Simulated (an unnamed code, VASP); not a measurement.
# Cd4Te3Se (CdSe0.29Te0.71, zincblende): VASP beside the unnamed code

Aim: how closely do two programs agree when they are given the same cell, functional and k mesh? The cell is invented: As first built, before any earlier steps moved the atoms or strained the cell (in the runner's words): 1x1x1 conventional cells of the CdTe type (8 atoms: 1 Se, 4 Cd, 3 Te); Te/Se share their sites, the best of 600 random draws by like-pair counts in two shells; start lattice by linear mixing of the end members' cells; atoms moved at random by 0.02 A. It may not be a known or stable phase. The cell is taken from a series of runs on this material, whose earlier steps may have relaxed, scaled, displaced or heated it; both programs get it as it stands.

Program: the unnamed code. Level of theory: plane waves, with VASP 6.6.1 beside it; HSE06. Results are calculated unless marked as measured.

## Step 1: The starting structure

It takes space group P-43m (No. 215, cubic). Conventional cell: a = 6.516 Å, b = 6.516 Å, c = 6.516 Å, α = 90.00°, β = 90.00°, γ = 90.00°. Nearest to Se lie 4 Cd at 2.72 Å. Nearest to Cd lie 1 Se at 2.72 Å and 3 Te at 2.86 Å. Nearest to Te lie 4 Cd at 2.86 Å. It derives from CdTe. Farther neighbours and most contacts between anions are not listed. That group holds within 0.01 Å; judged at 0.001 Å it is P1 (No. 1).

Structure file:

```xyz
8
Lattice="6.5191 0.0013 0.0010 0.0013 6.5109 0.0007 0.0010 0.0007 6.5193" Properties=species:S:1:pos:R:3 pbc="T T T"
Se    1.6230    1.6321    4.8913
Cd    0.0518    0.0612    6.4674
Cd    0.0486    3.2040    3.3187
Cd    3.1961    0.0604    3.3191
Cd    3.1976    3.2025    6.4637
Te    1.6255    4.8860    1.6330
Te    4.8822    1.6327    1.6335
Te    4.8845    4.8896    4.8948
```

## Step 2: unnamed code: single point, HSE06

The unnamed code runs on its default PAW (the set named soft_2) files.

With cell and atoms fixed, the geometry can't cause a difference; cores, projectors, grids and the points listed under the comparison can.

Contents of input.yaml:

```yaml
crystal:
  lattice:
    - [6.51912, 0.00131, 0.00099]
    - [0.00131, 6.51093, 0.00067]
    - [0.00099, 0.00067, 6.51931]
  atoms:
    - { symbol: Se, position: [0.2488, 0.25055, 0.75022] }
    - { symbol: Cd, position: [0.0078, 0.0093, 0.99203] }
    # ... one line an atom, as in the record's system
kpoints:
  mp_grid: { grid: [2, 2, 2] }
hamiltonian:
  xc: hse06
scf:
  occupations: { method: fermi_dirac, width: 0.01 }
output:
  forces: true
  eigenvalues: true
```

Started as:

```sh
dft run input.yaml --threads 32 --pin off --max-ram 143360MiB --backend cuda --events-out ev --progress --plain --runs-dir out
```

Numbers of over 12 decimals in the logs are rounded to 6 here.

The program printed:

```text
Engine: dft, aarch64-unknown-linux-gnu
Pseudopotentials: kind: paw
Pseudopotential: Se, paw, valence charge 16, recommended cutoff 420 eV (normal), Se.paw
Pseudopotential: Cd, paw, valence charge 20, recommended cutoff 420 eV (normal), Cd.paw
Pseudopotential: Te, paw, valence charge 16, recommended cutoff 420 eV (normal), Te.paw
device memory: the entry about to start is reckoned to put 10.6 GiB on a device that reports 182.5 GiB free
GPU FFT provider: cuFFT
GPU libraries: cuBLAS 13.8.1, cuFFT 12.4.0, cuSOLVER 12.3.2
GPU matrix products: emulated (plane waves: as basis.precision tells), large ones in fixed point in workspaces of 1.00 GiB
Crystal: 8 atoms, lattice volume = 276.716 Å³
Basis set: ecut = 420 eV, 5449 PW (Γ), exchange–correlation on 90×90×90 points (8 copies of the dense FFT grid, shifted against one another)
Bands: 87, of which v1, the nominal top of the filled ones, is band 72 counted from 1 (71 counted from 0)
k-points: 8
PAW frozen core: Se, regenerated for the run's functional, and the local potential with it (the file was generated under x = pbe(κ = 0.804, μ = 0.219515), c = pbe(β = 0.066725))
PAW frozen core: Cd, regenerated for the run's functional, and the local potential with it (the file was generated under x = pbe(κ = 0.804, μ = 0.219515), c = pbe(β = 0.066725))
PAW frozen core: Te, regenerated for the run's functional, and the local potential with it (the file was generated under x = pbe(κ = 0.804, μ = 0.219515), c = pbe(β = 0.066725))
GPU buffer pool allocated for 91125 grid points (all kernels)
GPU transforms: local potential and band sums: pruned to the plane-wave sphere, on 45×45×45
iter 3 solved again at ethr=5.90e-8 eV; its pass at ethr=8.72e-7 eV (dr2=8.50e-5 eV) is discarded
SCF 1 stopped early in 4 iterations: F = -59430.480344 eV  dr2 = 1.27e-5
device memory: the entry about to start is reckoned to put 11.4 GiB (of the 11.6 GiB reckoned in all, the device holds 0.2 GiB already) on a device that reports 182.3 GiB free
GPU FFT provider: cuFFT
GPU libraries: cuBLAS 13.8.1, cuFFT 12.4.0, cuSOLVER 12.3.2
GPU matrix products: emulated (plane waves: as basis.precision tells), large ones in fixed point in workspaces of 1.00 GiB
GPU buffer pool allocated for 91125 grid points (all kernels)
GPU transforms: local potential and band sums: pruned to the plane-wave sphere, on 45×45×45
Exchange kernel: α = 0.2500, screened, ω = 0.2079 Å⁻¹, Wigner–Seitz truncation, v(0) = 1002.1806 eV·Å³, q-mesh 2×2×2, nearest image of the exchange supercell L = 13.02 Å, pair-density grid 30×30×30, without the augmentation charges, whose exchange is taken in its separable form by FFT convolution over the k-point mesh (sized by the pseudopotential files, 45×45×45 at the most), smooth part of the exact exchange by density-matrix convolution in up to 3.69 GiB of GPU memory as planned if the GPU has room (build and FFT work areas not counted)
Frozen-core exchange: fock
SCF 2 stopped early in 7 iterations: F = -59460.751671 eV  dr2 = 6.67e-6
  Residual-converged pass: ⟨swp⟩=4.0  Hψ=1894  notcnv=0  max |occ|·‖R‖ = 5.6e-6 eV (tolerance 6.7e-6 eV)  dr2=6.68e-6  dr2_onsite=2.36e-8  max |Δocc| = 0.0e0
hybrid outer 1: dexx = +3.741e-2 eV, tail = 2.87e-4 eV
GPU FFT provider: cuFFT
GPU libraries: cuBLAS 13.8.1, cuFFT 12.4.0, cuSOLVER 12.3.2
GPU matrix products: emulated (plane waves: as basis.precision tells), large ones in fixed point in workspaces of 1.00 GiB
GPU buffer pool allocated for 91125 grid points (all kernels)
GPU transforms: local potential and band sums: pruned to the plane-wave sphere, on 45×45×45
Exchange kernel: α = 0.2500, screened, ω = 0.2079 Å⁻¹, Wigner–Seitz truncation, v(0) = 1002.1806 eV·Å³, q-mesh 2×2×2, nearest image of the exchange supercell L = 13.02 Å, pair-density grid 30×30×30, without the augmentation charges, whose exchange is taken in its separable form by FFT convolution over the k-point mesh (sized by the pseudopotential files, 45×45×45 at the most), smooth part of the exact exchange by density-matrix convolution in up to 3.69 GiB of GPU memory as planned if the GPU has room (build and FFT work areas not counted)
Frozen-core exchange: fock
  Residual-converged pass: ⟨swp⟩=3.0  Hψ=1475  notcnv=0  max |occ|·‖R‖ = 7.9e-7 eV (tolerance 8.9e-7 eV)  dr2=1.29e-9  dr2_onsite=1.38e-10  max |Δocc| = 0.0e0
hybrid outer 2: dexx = +1.758e-6 eV, tail = 1.35e-7 eV, Δε = 3.06e-3 eV (about 1.08e-4 eV left of the loop's levels), ΔF = 3.36e-3 eV/Å (tail 1.06e-3)
GPU FFT provider: cuFFT
GPU libraries: cuBLAS 13.8.1, cuFFT 12.4.0, cuSOLVER 12.3.2
GPU matrix products: emulated (plane waves: as basis.precision tells), large ones in fixed point in workspaces of 1.00 GiB
GPU buffer pool allocated for 91125 grid points (all kernels)
GPU transforms: local potential and band sums: pruned to the plane-wave sphere, on 45×45×45
Exchange kernel: α = 0.2500, screened, ω = 0.2079 Å⁻¹, Wigner–Seitz truncation, v(0) = 1002.1806 eV·Å³, q-mesh 2×2×2, nearest image of the exchange supercell L = 13.02 Å, pair-density grid 30×30×30, without the augmentation charges, whose exchange is taken in its separable form by FFT convolution over the k-point mesh (sized by the pseudopotential files, 45×45×45 at the most), smooth part of the exact exchange by density-matrix convolution in up to 3.69 GiB of GPU memory as planned if the GPU has room (build and FFT work areas not counted)
Frozen-core exchange: fock
  Residual-converged pass: ⟨swp⟩=3.0  Hψ=1439  notcnv=0  max |occ|·‖R‖ = 7.7e-7 eV (tolerance 1.0e-6 eV)  dr2=2.53e-10  dr2_onsite=2.31e-11  max |Δocc| = 0.0e0
hybrid outer 3: dexx = +1.872e-9 eV, tail = 6.04e-10 eV, Δε = 2.08e-4 eV (about 2.28e-5 eV left of the loop's levels), ΔF = 1.52e-4 eV/Å (tail 7.80e-5)
hybrid SCF converged: 3 outer / 15 inner (+4 warm-up), last move |dexx| = 1.87e-9 eV, tail = 6.04e-10 eV
Stability not checked: this state was not tested for a lower state beside it, because the functional holds exact exchange (a hybrid, or Hartree-Fock), whose exchange loop this test does not read (fock_operator; see scf.lower_state_search)
Free energy (F): -59460.752172 eV
Frozen-core exchange: fock
Internal energy: -59460.752172 eV  (E = F + TS)
E sigma→0 (E₀):  -59460.752172 eV
Fermi energy:    6.838820 eV
--- Forces (eV/Å), atoms counted from 1 ---
  atom   1  Se    -0.00043688     0.00046496     0.00202047
  atom   2  Cd    -0.00719003    -0.00741611     0.00448401
  atom   3  Cd    -0.00465287     0.00604068    -0.00735824
  atom   4  Cd     0.00731914    -0.00689163    -0.00675634
  atom   5  Cd     0.00620400     0.00610425     0.00724734
  atom   6  Te    -0.00308098     0.00138492     0.00128142
  atom   7  Te     0.00135521     0.00018627     0.00018375
  atom   8  Te     0.00050091     0.00014314    -0.00111773
  max |Σ_I F_I| component: 1.85e-5 eV/Å
--- Band table (eV; the first three rows and the last of 8) ---
```

Run time: 4.1 s. Hardware: 1 × NVIDIA GB200 with 32 threads of Arm Neoverse V2, shared host; peak memory 1.6 GiB.

## Step 3: VASP: single point, HSE06

The same cell, functional, mesh and smearing now go to VASP, with its own data sets.

Lines of VASP's logs that name or quote its potential files are left out.

The run reads the wave functions of an earlier VASP run, which isn't shown here.

Contents of INCAR:

```
SYSTEM = Cd4Te3Se
PREC = Accurate
ENCUT = 400
EDIFF = 1E-06
NELM = 100
ISMEAR = -1
SIGMA = 0.01
LREAL = .FALSE.
ALGO = Normal
LHFCALC = .TRUE.
AEXX = 0.25
GGA = PE
HFSCREEN = 0.208
LASPH = .TRUE.
NBANDS = 44
PRECFOCK = Fast
LORBIT = 11
LWAVE = .FALSE.
LCHARG = .FALSE.
NCORE = 8
ISIF = 2
```

Contents of POSCAR:

```
Cd4Te3Se
1.0
    6.5191200000      0.0013100000      0.0009900000
    0.0013100000      6.5109300000      0.0006700000
    0.0009900000      0.0006700000      6.5193100000
Se Cd Te
1 4 3
Direct
    0.2488000000      0.2505500000      0.7502200000
    0.0078000000      0.0093000000      0.9920300000
    0.0072800000      0.4920400000      0.5090000000
    0.4901900000      0.0091300000      0.5090400000
    0.4902400000      0.4916700000      0.9913500000
    0.2491500000      0.7503600000      0.2503700000
    0.7488100000      0.2505900000      0.2504200000
    0.7489900000      0.7507600000      0.7506200000
```

Contents of KPOINTS:

```
Automatic mesh
0
Gamma
2 2 2
0 0 0
```

The projector-augmented-wave data sets are Se, Cd and Te (PBE family, release 64).

Started as:

```sh
mpirun -np 8 vasp_std
```

The program printed:

```text
[banner, memory and clock lines left out]
running    8 mpi-ranks, on    1 nodes
 distrk:  each k-point on    8 cores,    1 groups
 distr:  one band on    8 cores,    1 groups

 POSCAR found type information on POSCAR SeCdTe
 POSCAR found :  3 types and       8 ions
|                                                                             |
|           W    W    AA    RRRRR   N    N  II  N    N   GGGG   !!!           |
|           W    W   A  A   R    R  NN   N  II  NN   N  G    G  !!!           |
|           W    W  A    A  R    R  N N  N  II  N N  N  G       !!!           |
|           W WW W  AAAAAA  RRRRR   N  N N  II  N  N N  G  GGG   !            |
|           WW  WW  A    A  R   R   N   NN  II  N   NN  G    G                |
|           W    W  A    A  R    R  N    N  II  N    N   GGGG   !!!           |
|                                                                             |
|     For optimal performance we recommend to set                             |
|       NCORE = 2 up to number-of-cores-per-socket                            |
|     NCORE specifies how many cores store one orbital (NPAR=cpu/NCORE).      |
|     This setting can greatly improve the performance of VASP for DFT.       |
|     The default, NCORE=1 might be grossly inefficient on modern             |
|     multi-core architectures or massively parallel machines. Do your        |
|     Unfortunately you need to use the default for GW and RPA                |
|     calculations (for HF NCORE is supported but not extensively tested      |
|     yet).                                                                   |
|                                                                             |

 LDA part: xc-table for (Slater+PW92), standard interpolation
 found WAVECAR, reading the header
 POSCAR, INCAR and KPOINTS ok, starting setup
 FFT: planning ... GRIDC
 FFT: planning ... GRID_SOFT
 FFT: planning ... GRID
 reading WAVECAR
 the WAVECAR file was read successfully
 initial charge from wavefunction
 entering main loop
       N       E                     dE             d eps       ncg     rms          rms(c)
DAV:   1    -0.246340026910E+02   -0.24634E+02   -0.41630E+00   704   0.104E+01    0.157E+01
DAV:   2    -0.246656175946E+02   -0.31615E-01   -0.22805E-01   748   0.330E+00    0.105E+01
DAV:   3    -0.246610495034E+02    0.45681E-02   -0.17205E-02   860   0.928E-01    0.662E+00
DAV:   4    -0.246596675542E+02    0.13819E-02   -0.19456E-03   788   0.266E-01    0.400E+00
DAV:   5    -0.246593212746E+02    0.34628E-03   -0.46120E-04   728   0.103E-01    0.240E+00
DAV:   6    -0.246592285125E+02    0.92762E-04   -0.93791E-05   764   0.482E-02    0.144E+00
DAV:   7    -0.246592004111E+02    0.28101E-04   -0.20484E-05   736   0.240E-02    0.858E-01
DAV:   8    -0.246591937458E+02    0.66653E-05   -0.63583E-06   648   0.131E-02    0.512E-01
DAV:   9    -0.246591932099E+02    0.53582E-06   -0.21048E-06   552   0.758E-03
   1 F= -.24659193E+02 E0= -.24659193E+02  d E =-.109472E-10
```

From OUTCAR (step 3):

```text
ion  position               nearest neighbor table
   1  0.249  0.251  0.750-   4 2.72   5 2.72   2 2.72   3 2.72
   2  0.008  0.009  0.992-   1 2.72   6 2.86   7 2.86   8 2.86
   3  0.007  0.492  0.509-   1 2.72   8 2.86   6 2.86   7 2.86
   4  0.490  0.009  0.509-   1 2.72   8 2.86   7 2.86   6 2.86
   5  0.490  0.492  0.991-   1 2.72   8 2.86   6 2.86   7 2.86
   6  0.249  0.750  0.250-   2 2.86   5 2.86   4 2.86   3 2.86
   7  0.749  0.251  0.250-   2 2.86   4 2.86   5 2.86   3 2.86
   8  0.749  0.751  0.751-   3 2.86   5 2.86   4 2.86   2 2.86

  LATTYP: Found a triclinic cell.
 ALAT       =    11.2849479138
 B/A-ratio  =     1.2902321337
 C/A-ratio  =     0.5776996189
 COS(alpha) =     0.0000479780
 COS(beta)  =     0.5776428382
 COS(gamma) =     0.7743644557

 Subroutine GETGRP returns: Found  1 space group operations
 (whereof  1 operations were pure point group operations)

The static configuration has the point symmetry C_1 .

 Found      8 irreducible k-points:

   k-points           NKPTS =      8   k-points in BZ     NKDIM =      8   number of bands    NBANDS=     44

   dimension x,y,z NGX =    48 NGY =   42 NGZ =   48
   dimension x,y,z NGXF=    96 NGYF=   84 NGZF=   96

   ENCUT  =  400.0 eV  29.40 Ry    5.42 a.u.  10.63 10.62 10.63*2*pi/ulx,y,z

   NELECT =      72.0000    total number of electrons

 k-points in reciprocal lattice and weights: Automatic mesh
   0.00000000  0.00000000  0.00000000       0.125
   0.50000000  0.00000000 -0.00000000       0.125
   0.00000000  0.50000000  0.00000000       0.125
   0.50000000  0.50000000  0.00000000       0.125
  -0.00000000  0.00000000  0.50000000       0.125
   0.50000000  0.00000000  0.50000000       0.125
   0.00000000  0.50000000  0.50000000       0.125
   0.50000000  0.50000000  0.50000000       0.125

  exchange ACFDT corr.  =         0.00000000  see jH, gK, PRB 81, 115126

 average (electrostatic) potential at core
       1 -52.3114       2 -33.2619       3 -33.2617       4 -33.2618       5 -33.2623
       6 -88.0573       7 -88.0567       8 -88.0574

 E-fermi :   1.2781

 k-point     1 :       0.0000    0.0000    0.0000
  band No.  band energies     occupation
    ...
     32      -0.6581      2.00000
     33      -0.6568      2.00000
     34       1.0403      2.00000
     35       1.0417      2.00000
     36       1.0453      2.00000
     37       2.3194      0.00000
     38       4.4943      0.00000
     39       4.4969      0.00000
     40       4.7061      0.00000
     41       4.7307      0.00000
    ...

 k-point     2 :       0.5000    0.0000   -0.0000
  band No.  band energies     occupation
    ...
     32      -0.9930      2.00000
     33      -0.1706      2.00000
     34      -0.1693      2.00000
     35       0.1979      2.00000
     36       0.1992      2.00000
     37       4.7495      0.00000
     38       4.8102      0.00000
     39       5.2393      0.00000
     40       5.3370      0.00000
     41       6.1937      0.00000
    ...

 k-point     3 :       0.0000    0.5000    0.0000
  band No.  band energies     occupation
    ...
     32      -0.9942      2.00000
     33      -0.1742      2.00000
     34      -0.1725      2.00000
     35       0.1934      2.00000
     36       0.1954      2.00000
     37       4.7468      0.00000
     38       4.8113      0.00000
     39       5.2339      0.00000
     40       5.3345      0.00000
     41       6.2019      0.00000
    ...

  Total       -2.1729499     -2.1296720     -2.1746313     -0.0159483     -0.0041661     -0.0128038
  in kB      -12.5813340    -12.3307557    -12.5910696     -0.0923402     -0.0241218     -0.0741338
  external PRESSURE =     -12.5010531 kB  Pullay stress =       0.0000000 kB

  energy-cutoff  :      400.00
  volume of cell :      276.72
      direct lattice vectors                 reciprocal lattice vectors
     6.519120000  0.001310000  0.000990000     0.153394946 -0.000030861 -0.000023291
     0.001310000  6.510930000  0.000670000    -0.000030861  0.153587898 -0.000015780
     0.000990000  0.000670000  6.519310000    -0.000023291 -0.000015780  0.153390471

 POSITION                                       TOTAL-FORCE (eV/Angst)
 -----------------------------------------------------------------------------------
      1.62303      1.63214      4.89133        -0.000434      0.000522      0.001955
      0.05184      0.06123      6.46737        -0.015393     -0.016105      0.012812
      0.04861      3.20399      3.31867        -0.012679      0.014620     -0.015538
      3.19612      0.06043      3.31908         0.015281     -0.015764     -0.014693
      3.19756      3.20254      6.46373         0.014181      0.014776      0.015216
      1.62547      4.88604      1.63299        -0.002964      0.001430      0.001242
      4.88216      1.63272      1.63347         0.001427      0.000280      0.000146
      4.88448      4.88963      4.89477         0.000581      0.000241     -0.001141
 -----------------------------------------------------------------------------------
    total drift:                               -0.000732     -0.000231      0.000287

  FREE ENERGIE OF THE ION-ELECTRON SYSTEM (eV)
  ---------------------------------------------------
  free  energy   TOTEN  =       -24.6591932099 eV

  energy  without entropy=      -24.6591932099  energy(sigma->0) =      -24.65919321

 total charge
# of ion       s       p       d       tot
------------------------------------------
    1        1.449   2.415   0.015   3.879
    2        0.417   0.279   9.579  10.275
    3        0.417   0.279   9.579  10.275
    4        0.417   0.279   9.579  10.275
    5        0.417   0.279   9.579  10.275
    6        1.305   2.218   0.016   3.540
    7        1.305   2.218   0.016   3.540
    8        1.305   2.218   0.016   3.540
--------------------------------------------------
tot          7.033  10.186  38.380  55.599

[... 3 further parts left out ...]
```

The run ends at a pressure of -1.25 GPa, with forces up to 0.026 eV/Å.

## Step 4: Side by side

Known differences besides the potentials themselves: exact exchange at q = 0 is treated differently, which shows on coarse meshes; VASP keeps PBE cores, the unnamed code makes them for the functional; the data sets hold 144 valence electrons in the unnamed code (on its default PAW (the set named soft_2) files) and 72 in VASP; the cutoff is 420 eV in the unnamed code and 400 eV in VASP; VASP takes a coarser grid for exact exchange (PRECFOCK = Fast). Total energies have different zeros and are not compared.

The two programs side by side:

```
              quantity  unnamed  VASP  difference
gap on the k mesh (eV)   1.326  1.274      +0.052
```

A gap on the mesh is an upper bound, since the band edges may lie between its points.

## Step 5: What came out

```
difference in gap on the k mesh (single point, HSE06) : 0.052 eV
```

The difference in gap on the k mesh is 0.052 eV (single point, HSE06), within the 0.08 eV picked in this series as the mark of a large difference. The data sets hold unlike numbers of valence electrons (144 in the unnamed code and 72 in VASP), so part of the differences may come from the potentials. How closely two codes agree says nothing of how well the functional describes the real material.

[Lines on the potential files, build, host, timing and source positions are cut from VASP's logs without a mark.]

[Logs are printed without paths, hosts, clocks, repeated set-up lines and the standing remarks that a program may print on its own settings, such as how far it seeks lower states.]

[Hosts, paths, dates, database ids (printed as entryN), source tags and the programs' standing remarks are cut or masked in the printed files.]

[VASP runs that did not converge can be left out without a line of their own.]
